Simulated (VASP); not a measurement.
# ZnCl2 (I-42d) in VASP: single point with PBE

Aim: the single point of ZnCl2 with PBE.

Everything below comes from runs of VASP 6.6.1. Logs are shortened: lines on timing, memory, paths and dates and some standing lists are left out, and cuts for length are marked.

## (1) The cell of the first run

Symmetry: I-42d, No. 122, tetragonal system. The conventional cell has a = 5.392 Å, b = 5.392 Å, c = 10.319 Å, α = 90.00°, β = 90.00°, γ = 90.00°. Cl (site symmetry 2) has 2 Zn at 2.30 Å within 3.0 Å. Within 3.0 Å of Zn (site symmetry -4) lie 4 Cl at 2.30 Å.

## (2) Single point, PBE

POSCAR

```
ZnCl2
1.0
   -2.6961048600      2.6961048600      5.1594596600
    2.6961048600     -2.6961048600      5.1594596600
    2.6961048600      2.6961048600     -5.1594596600
Cl Zn
4 2
Direct
    0.3750000000      0.3750000000      0.5000000000
    0.6250000000      0.1250000000      0.0000000000
    0.8750000000      0.8750000000      0.5000000000
    0.1250000000      0.6250000000      0.0000000000
    0.0000000000      0.0000000000      0.0000000000
    0.7500000000      0.2500000000      0.5000000000
```

INCAR.step1

```
PREC = Accurate
ENCUT = 520
EDIFF = 1E-7
ISMEAR = -1
SIGMA = 0.0221
LREAL = F
LASPH = T
NELM = 100
ALGO = Fast
ISIF = 2
LWAVE = F
LCHARG = T
GGA = PE
NBANDS = 35
```

KPOINTS.step1

```
regular mesh
0
Gamma
  7 7 7
```

INCAR.step2

```
PREC = Accurate
ENCUT = 520
EDIFF = 1E-7
ISMEAR = -5
SIGMA = 0.0221
LREAL = F
LASPH = T
NELM = 100
ALGO = Fast
ISIF = 2
LWAVE = F
LCHARG = F
GGA = PE
LORBIT = 11
NEDOS = 1001
ICHARG = 11
```

KPOINTS.step2

```
regular mesh
0
Gamma
  11 11 11
```

Potentials or basis: VASP PAW PBE potentials, release 64 (Cl, Zn).

On the command line:

```console
$ cat potpaw_PBE.64/Cl/POTCAR potpaw_PBE.64/Zn/POTCAR > POTCAR
$ cp INCAR.step1 INCAR
$ cp KPOINTS.step1 KPOINTS
$ mpirun -np 1 vasp_std > vasp.out
$ cp INCAR.step2 INCAR
$ cp KPOINTS.step2 KPOINTS
$ mpirun -np 1 vasp_std > vasp.out
```

OUTCAR:

```text
PREC = Accurate
   ENCUT = 520
   EDIFF = 1E-7
   ISMEAR = -5
   LREAL = F
   LASPH = T
   NELM = 100
   ISIF = 2
   GGA = PE
   LORBIT = 11
   ICHARG = 11

 ion  position               nearest neighbor table
   1  0.375  0.375  0.500-   6 2.30   5 2.30
   2  0.625  0.125  0.000-   5 2.30   6 2.30
   3  0.875  0.875  0.500-   5 2.30   6 2.30
   4  0.125  0.625  0.000-   5 2.30   6 2.30
   5  0.000  0.000  0.000-   1 2.30   2 2.30   4 2.30   3 2.30
   6  0.750  0.250  0.500-   1 2.30   3 2.30   4 2.30   2 2.30

  LATTYP: Found a body centered tetragonal cell.
 ALAT       =     5.3922097200
 C/A-ratio  =     1.9136717331

  Lattice vectors:

 A1 = (  -2.6961048600,   2.6961048600,   5.1594596600)
 A2 = (   2.6961048600,  -2.6961048600,   5.1594596600)
 A3 = (   2.6961048600,   2.6961048600,  -5.1594596600)

Analysis of symmetry for initial positions (statically):
=====================================================================
 Subroutine PRICEL returns:
 Original cell was already a primitive cell.

 Routine SETGRP: Setting up the symmetry group for a
 body centered tetragonal supercell.

 Subroutine GETGRP returns: Found  8 space group operations
 (whereof  4 operations were pure point group operations)
 out of a pool of 16 trial point group operations.

The static configuration has the point symmetry S_4 .
 The point group associated with its full space group is D_2d.

Analysis of symmetry for dynamics (positions and initial velocities):
=====================================================================
 Subroutine PRICEL returns:
 Original cell was already a primitive cell.

 Routine SETGRP: Setting up the symmetry group for a
 body centered tetragonal supercell.

 Subroutine GETGRP returns: Found  8 space group operations
 (whereof  4 operations were pure point group operations)
 out of a pool of 16 trial point group operations.

The dynamic configuration has the point symmetry S_4 .
 The point group associated with its full space group is D_2d.

 Subroutine INISYM returns: Found  8 space group operations
 (whereof  4 operations are pure point group operations),
 and found     1 'primitive' translations

[... 113 lines left out ...]
   TEBEG  =    0.0;   TEEND  =   0.0 temperature during run
   PSTRESS=    0.0 pullay stress
   NELECT =      52.0000    total number of electrons
   NUPDOWN=      -1.0000    fix difference up-down
   EMIN   =  10.00;   EMAX   =-10.00  energy-range for DOS
   EFERMI =   0.00;   METHOD = LEGACY
   ISMEAR =    -5;   SIGMA  =   0.02  broadening in eV -4-tet -1-fermi 0-gaus
   EFERMI_NEDOS =   21; number of points for ismear=-14 and -15
   IALGO  =     68    algorithm
   IMIX   =      4    mixing-type and parameters
     AMIX     =   0.40;   BMIX     =  1.00
     AMIX_MAG =   1.60;   BMIX_MAG =  1.00
  volume/ion in A,a.u.               =      25.00       168.73
  Fermi-wavevector in a.u.,A,eV,Ry     =   1.149997  2.173179 17.993609  1.322493
  Thomas-Fermi vector in A             =   2.286663
   LORBIT       =     11    0 simple, 1 ext, 2 COOP (PROOUT), +10 PAW based schemes
   GGA     = PE    functional components
   LHFCALC =     F    Hartree Fock is set to
   AEXX    =    0.0000 exact exchange contribution
   IVDW    =     0    specifies the selected vdW correction
   LEPSILON=     F    determine dielectric tensor
   LRPA    =     F    only Hartree local field effects (RPA)
 non-spin polarized calculation
 RMM-DIIS sequential band-by-band and
 Fermi weights with tetrahedron method with Bloechl corrections
  energy-cutoff  :      520.00
  volume of cell :      150.02
 maximum number of plane-waves:      4066

 number of electron      52.0000009 magnetization

 Free energy of the ion-electron system (eV)
  ---------------------------------------------------
  ext. energy  EPLUGINS =         0.00000000
  ---------------------------------------------------
  free energy    TOTEN  =       -16.37693350 eV

  energy without entropy =      -16.37693350  energy(sigma->0) =      -16.37693350

 E-fermi :  -0.8422     XC(G=0):  -8.3369

 val. band max:       -0.8631761477   @ k =   0.0000   0.0000   0.0000
 cond. band min:       3.0590709115   @ k =   0.0000   0.0000   0.0000
 fundamental gap:      3.9222470592
 Fermi energy:        -0.8421614720

 k-point     1 :       0.0000    0.0000    0.0000
  band No.  band energies     occupation
      1     -14.7864      2.00000
      2     -14.1215      2.00000
      3     -14.1215      2.00000
      4     -14.0782      2.00000
      5      -6.0960      2.00000
      6      -5.9676      2.00000
[... 805 lines left out ...]
     30       7.0422      0.00000
     31       7.3142      0.00000

 [... further k-points ...]

------------------------ aborting loop because EDIFF is reached ----------------------------------------

  FORCE on cell =-STRESS in cart. coord.  units (eV):
  Direction    XX          YY          ZZ          XY          YZ          ZX
  --------------------------------------------------------------------------------------
  -------------------------------------------------------------------------------------
  Total        0.6395004      0.6395004      0.7733912      0.0000000      0.0000000      0.0000000
  in kB        6.8298886      6.8298886      8.2598480      0.0000000      0.0000000      0.0000000
  external PRESSURE =       7.3065418 kB  Pullay stress =       0.0000000 kB

 VOLUME and BASIS-vectors are now :
 -----------------------------------------------------------------------------
  energy-cutoff  :      520.00
  volume of cell :      150.02
      direct lattice vectors                 reciprocal lattice vectors
    -2.696104860  2.696104860  5.159459660     0.000000000  0.185452728  0.096909373
     2.696104860 -2.696104860  5.159459660     0.185452728  0.000000000  0.096909373
     2.696104860  2.696104860 -5.159459660     0.185452728  0.185452728  0.000000000

 POSITION                                       TOTAL-FORCE (eV/Angst)
 -----------------------------------------------------------------------------------
      1.34805      1.34805      1.28986        -0.143766     -0.000000     -0.000000
     -1.34805      1.34805      3.86959        -0.000000      0.143766     -0.000000
      1.34805      1.34805      6.44932         0.143766      0.000000     -0.000000
      1.34805     -1.34805      3.86959        -0.000000     -0.143766     -0.000000
      0.00000      0.00000      0.00000        -0.000000      0.000000      0.000000
      0.00000      2.69610      2.57973        -0.000000      0.000000      0.000000
 -----------------------------------------------------------------------------------
    total drift:                               -0.000012     -0.000012     -0.000018

  FREE ENERGIE OF THE ION-ELECTRON SYSTEM (eV)
  ---------------------------------------------------
  free  energy   TOTEN  =       -16.3769334987 eV

  energy  without entropy=      -16.3769334987  energy(sigma->0) =      -16.37693350

 total charge

# of ion       s       p       d       tot
------------------------------------------
    1        1.598   3.525   0.000   5.123
    2        1.598   3.525   0.000   5.123
    3        1.598   3.525   0.000   5.123
    4        1.598   3.525   0.000   5.123
    5        0.458   0.415   9.839  10.711
    6        0.458   0.415   9.839  10.711
--------------------------------------------------
tot          7.309  14.930  19.677  41.916
```

OUTCAR.step1:

```text
PREC = Accurate
   ENCUT = 520
   EDIFF = 1E-7
   ISMEAR = -1
   LREAL = F
   LASPH = T
[... 1150 lines left out ...]
      1.34805      1.34805      6.44932         0.144876      0.000000     -0.000000
      1.34805     -1.34805      3.86959         0.000000     -0.144876      0.000000
      0.00000      0.00000      0.00000         0.000000      0.000000     -0.000000
      0.00000      2.69610      2.57973         0.000000      0.000000      0.000000
 -----------------------------------------------------------------------------------
    total drift:                               -0.000012     -0.000012     -0.000018

  FREE ENERGIE OF THE ION-ELECTRON SYSTEM (eV)
  ---------------------------------------------------
  free  energy   TOTEN  =       -16.3769155750 eV

  energy  without entropy=      -16.3769155750  energy(sigma->0) =      -16.37691558
```

Run time: 5.3 min. Hardware: 1 thread of Intel Xeon 6975P-C (Granite Rapids), shared host; peak memory 0.63 GiB.

What came out:

| Item | Value |
| --- | --- |
| Valence electrons inside the program's atomic spheres | Cl 5.12; Zn 10.71 |
